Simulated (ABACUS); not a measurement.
VH2 under changes of volume

One of the cells (6.492 Å³/atom); the others are scaled copies at fixed shape and fractional positions:

```xyz
3
Lattice="0.0000 2.1355 2.1355 2.1355 0.0000 2.1355 2.1355 2.1355 0.0000" Properties=species:S:1:pos:R:3 pbc="T T T"
V     0.0000    0.0000    0.0000
H     3.2032    3.2032    3.2032
H     1.0677    1.0677    1.0677
```

```yaml
Program: ABACUS 3.10.1
Functional: PBE
Potentials_or_basis: PseudoDojo NC SR 0.4.1 PBE standard
Cutoff: 1143 eV
Density_cutoff: 4572 eV
Basis: plane waves
k_mesh: 11 × 11 × 11
Occupations: fermi-dirac, width 0.05 eV
Spin: collinear spin, ferromagnetic start
Starting_moments: "[2.0, 0.0, 0.0] μB"
```

```tsv
volume (Å³/atom)	energy over the lowest point (meV/atom)	pressure (GPa)
6.103	1.07	3.3
6.233	0.00	-0.5
6.363	1.87	-3.9
6.492	6.38	-7.0
6.622	13.27	-9.8
6.752	?	?
6.882	33.26	-14.6
```

Q: What does the run at 6.752 Å³/atom give?

A: Energy over the lowest point 22.30 meV/atom; pressure -12.3 GPa.

Worked out: A Birch-Murnaghan fit of order 3 (a polynomial in V^(-2/3)) to the other rows has its minimum at 6.21 Å³/atom with B0 = V·E''(V) = 177 GPa and B' = 4.2. It gives 22.31 meV/atom at 6.752 Å³/atom, against the run's 22.30, and -dE/dV = -12.4 GPa, against -12.3.

Energies are extrapolated to zero smearing.

Run times: 7 timed runs behind this (PBE equation of state; inputs of 3 atoms) took 8 to 13 s of wall time each (median 10 s), on 4 MPI ranks of Intel Xeon 6975P-C (Granite Rapids). Launch command: `OMP_NUM_THREADS=1 mpirun -np 4 abacus > log`. The hosts were shared with other jobs.
